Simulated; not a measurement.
# Find the missing element

Cell vectors (Å):

```
0.0000 2.2933 2.2933
2.2933 0.0000 2.2933
2.2933 2.2933 0.0000
```

| atom | a | b | c |
| --- | --- | --- | --- |
| Zr | 0.5000 | 0.5000 | 0.5000 |
| X | 0.0000 | 0.0000 | 0.0000 |

All numbers below come from r²SCAN, all-electron LAPW, scalar-relativistic. k mesh 14×14×14, Fermi-Dirac smearing of 0.080 eV.

Harmonic phonons of a crystal by Kohn-Sham DFT at the given cell, standard atomic masses, acoustic sum rule imposed; negative wavenumbers are unstable modes.

| point | q a (r.l.u.) | q b (r.l.u.) | q c (r.l.u.) | branch | phonon wavenumber (cm⁻¹) |
| --- | --- | --- | --- | --- | --- |
| Gamma | 0 | 0 | 0 | 4 | 487 |
| L | 0.5 | 0 | 0 | 1 | 156.5 |
| L | 0.5 | 0 | 0 | 3 | 188.8 |
| L | 0.5 | 0 | 0 | 4 | 458.9 |
| L | 0.5 | 0 | 0 | 5 | 491.2 |
| X | 0.5 | 0.5 | 0 | 1 | 200.3 |
| X | 0.5 | 0.5 | 0 | 3 | 227.6 |
| X | 0.5 | 0.5 | 0 | 4 | 448.8 |
| X | 0.5 | 0.5 | 0 | 5 | 480.2 |

**Question.** All X atoms are one element. Which one was computed?

**Answer.** N; the crystal is ZrN (Fm-3m).

Keep in mind: responses of metals move with mesh and smearing.

Timing: the r2SCAN phonon run behind this took 17 min of wall time on 2 threads of Arm Neoverse V1, with a peak memory of 2.1 GiB. The command was `dft run input.yaml --threads 2 --pin off --max-ram 6144MiB --backend cpu --events-out ev --progress --plain --runs-dir out`. The host was shared, and the program was a development build.
